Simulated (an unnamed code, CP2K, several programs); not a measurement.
Energy against volume for TaAlO4 (Cmmm) from a database of computed structures, at fixed shape and fractional coordinates, computed by several methods (PBE and r2SCAN, where shown, with plane waves in the unnamed code); the cell shown is that of r2SCAN. With free coordinates or axes held, a curve is too stiff, and on another method's shape its minimum isn't the method's own volume. It is orthorhombic, Cmmm (No. 65); a = 6.380 Å, b = 6.496 Å, c = 2.987 Å in the conventional setting, 10.32 Å³ an atom. Around Ta lie 6 O at 1.97–1.99 Å; around Al lie 6 O at 1.93–1.94 Å; around O lie 2 Al at 1.93 Å and 1 Ta at 1.97 Å; around O lie 1 Al at 1.94 Å and 2 Ta at 1.99 Å. The values are computed, spin-unpolarised, and not measurements. Energies count from each curve's lowest point; fits are third-order Birch-Murnaghan.

```xyz
6
Lattice="3.1898 -3.2480 0.0000 3.1898 3.2480 0.0000 0.0000 0.0000 2.9871" Properties=species:S:1:pos:R:3 pbc="T T T"
Ta    0.0000    0.0000    0.0000
Al    3.1898    0.0000    1.4936
O     4.4130    0.0000    0.0000
O     3.1898   -1.9400    1.4936
O     3.1898    1.9400    1.4936
O     1.9666    0.0000    0.0000
```

PBE/SZV (CP2K), on the shape of the cell shown:
```tsv
V (Å³/atom)	E (meV/atom)
9.078	318.49
9.697	126.12
10.316	28.58
10.935	0.00
11.554	22.43
```
V₀ = 10.94 Å³ an atom and B₀ = 230 GPa.

Q: r2SCAN, on the shape of its own relaxed cell, gives
```
V (Å³/atom)  E (meV/atom)
      9.697         35.78
     10.007          8.50
     10.316          0.00
     10.626          7.59
     10.935         28.93
```
What equilibrium volume and bulk modulus follow?

A: V₀ = 10.32 Å³ an atom and B₀ = 277 GPa.

Q: PBE/DZVP (CP2K), on the shape of the cell shown, gives

| V (Å³/atom) | E (meV/atom) |
| --- | --- |
| 9.078 | 175.38 |
| 9.697 | 45.30 |
| 10.316 | 0.00 |
| 10.935 | 16.11 |
| 11.554 | 77.67 |

What equilibrium volume and bulk modulus follow?

A: V₀ = 10.43 Å³ an atom and B₀ = 251 GPa.

Q: PBE, on the shape of its own relaxed cell, gives
```
V (Å³/atom)  E (meV/atom)
      9.976         33.30
     10.294          7.89
     10.613          0.00
     10.931          7.10
     11.249         26.92
```
What equilibrium volume and bulk modulus follow?

A: V₀ = 10.61 Å³ an atom and B₀ = 250 GPa.

light PBE (260 eV, its own mesh), on the shape of the cell shown:
```csv
V (Å³/atom),E (meV/atom)
9.491,78.81
9.903,0.00
10.316,1.56
10.729,16.02
11.141,2.82
11.554,42.24
```
The points scatter about a smooth fit, as a low cutoff and a light mesh can make them, so no fit is quoted.

Wall-clock times with 6 atoms in the input, where recorded: PBE single point in the unnamed code (11 runs), 0.52 to 2 s each; r2SCAN single point in the unnamed code (5 runs), 8.4 to 8.9 s each. They ran on 2 threads of Arm Neoverse V1. The times give a sense of scale. The hosts were shared, and the unnamed code was a development build.
